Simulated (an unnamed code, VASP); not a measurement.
One calculation of Cr, two programs

Contents of INCAR:

```
SYSTEM = Cr
  ALGO = Fast
  EDIFF = 1E-6
  ENCUT = 520
  GGA = PS
  ISIF = 2
  ISMEAR = 0
  LASPH = .True.
  LCHARG = .True.
  LELF = .True.
  LREAL = .False.
  LVHAR = .True.
  LWAVE = .False.
  NBANDS = 12
  NELM = 80
  PREC = Accurate
  SIGMA = 0.15
```

The input KPOINTS:

```
k-points
0
Gamma
  24 24 24
  0 0 0
```

File POSCAR:

```
Cr
1.0
   -1.4059012500      1.4059012500      1.3698525000
    1.4059012500     -1.4059012500      1.3698525000
    1.4059012500      1.4059012500     -1.3698525000
Cr
1
Direct
    0.0000000000      0.0000000000      0.0000000000
```

Input for the unnamed code:

```yaml
crystal:
  lattice:
    - [-1.40590125, 1.40590125, 1.3698525]
    - [1.40590125, -1.40590125, 1.3698525]
    - [1.40590125, 1.40590125, -1.3698525]
  atoms:
    - { symbol: Cr, position: [0.0, 0.0, 0.0] }
basis:
  ecutwfc: 420
kpoints:
  mp_grid: { grid: [24, 24, 24] }
hamiltonian:
  xc: pbesol
scf:
  occupations: { method: gaussian, width: 0.15 }
output:
  forces: true
  stress: true
  eigenvalues: true
```

Change from the starting cell: strain -0.025 along x and y, -0.050 along z, atoms carried along.

Alike in both runs: task single point; functional PBEsol; k mesh 24 × 24 × 24; occupations gaussian, width 0.15 eV; no spin polarisation.

```csv
,VASP,unnamed code
version,VASP 6.6.1,unnamed code
potentials or method,"VASP PAW PBE potentials, release 64 (Cr_pv)","scalar-relativistic, plane waves, PAW"
plane-wave cutoff (eV),520,420
valence electrons in the cell,12,14
```

VASP gave:

| Item | Value |
| --- | --- |
| gap on the k mesh at the Fermi level (eV) | none |
| pressure (GPa) | 8.3 |
| largest component of the traceless stress (GPa) | 7.22 |

Task: What did the unnamed code give for the same quantities?

Result: gap on the k mesh at the Fermi level (eV): none; pressure (GPa): 8.8; largest component of the traceless stress (GPa): 7.28.

A gap of «none» marks a metal or a gap that the smearing closes. The two sets of potentials don't hold the same shells in valence.

Caveats: the PAW data sets were made with another functional, which shifts forces and pressure a little (VASP); the run has no spin polarisation. Spin polarisation is off, so any magnetic state and its effect on volume and gap are missing.

Cost of the runs:

- unnamed code: 8.1 s of wall time on 1 thread of an Arm Neoverse V1, started by `dft run input.yaml --threads 1 --pin off --max-ram 2560MiB --backend cpu --events-out ev --progress --plain --runs-dir out`.

Each run was timed once on a host shared with other jobs, which can slow it. A run may also have computed things that aren't shown. The unnamed code was a development build. These times show the scale of the cost.
